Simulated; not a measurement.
⁵¹V NMR of the central transition in VOF3

Cell: a Materials Project structure (computed, not necessarily an observed phase).

```cif
data_VOF3
_symmetry_space_group_name_H-M 'P-42_1m'
_symmetry_Int_Tables_number 113
_cell_length_a 8.0787
_cell_length_b 8.0787
_cell_length_c 3.9066
_cell_angle_alpha 90.000
_cell_angle_beta 90.000
_cell_angle_gamma 90.000
loop_
_atom_site_label
_atom_site_type_symbol
_atom_site_symmetry_multiplicity
_atom_site_Wyckoff_symbol
_atom_site_fract_x
_atom_site_fract_y
_atom_site_fract_z
V V 4 e 0.8630 0.6370 0.1692
O O 4 e 0.8718 0.6282 0.7600
F9 F 4 e 0.1012 0.6012 0.2492
F10 F 8 f 0.6547 0.6114 0.2524
```

One atom of each set is listed.

Computed with an electronic-structure code: DFT, PBE, plane waves and PAW, scalar-relativistic, 420 eV cutoff, Γ-centred 3×3×5 k-points, Fermi–Dirac smearing 0.02 eV.

⁵¹V has I = 7/2 and Q = -52.00 mb (Pyykkö 2018); at 16.4 T its Larmor frequency is ν₀ = 183.9 MHz. Only the quadrupole interaction is simulated: positions count from each site's isotropic chemical shift, and J coupling is left out, as are shift anisotropy and dipolar coupling, which fast spinning averages.

Simulated pattern of one V site (fast magic-angle spinning, Gaussian broadening 0.05 kHz):

(offset (kHz), height): (-0.9380, 0), (-0.8951, 5), (-0.8522, 15), (-0.8093, 18), (-0.7664, 19), (-0.7234, 20), (-0.6805, 21), (-0.6376, 23), (-0.5947, 26), (-0.5518, 30), (-0.5088, 51), (-0.4659, 89), (-0.4230, 100), (-0.3801, 74), (-0.3372, 55), (-0.2943, 46), (-0.2513, 41), (-0.2084, 36), (-0.1655, 33), (-0.1226, 31), (-0.0797, 29), (-0.0367, 25), (0.0062, 10), (0.0491, 1)

Question: Which |C_Q| and η does the pattern imply?

Answer: The pattern spans 0.894 kHz before broadening and its centre of gravity is at -0.403 kHz, which fixes P_Q; the places of the horns and steps fix η. That gives P_Q = 5.39 MHz, |C_Q| = 4.74 MHz and η = 0.94. The sign of C_Q can't be read from the pattern.

The largest force is 0.5 eV/Å, so the atoms aren't at the calculated equilibrium and relaxing them would move these values.

Time and hardware: the run behind this (20 atoms in its input) took 46 s (wall time) on one thread of Arm Neoverse V1, with a peak memory of 0.52 GiB. Launch command: `dft run input.yaml --threads 1 --pin off --max-ram 2560MiB --backend cpu --events-out ev --progress --plain --runs-dir out`. The host was shared, and the program was a development build.
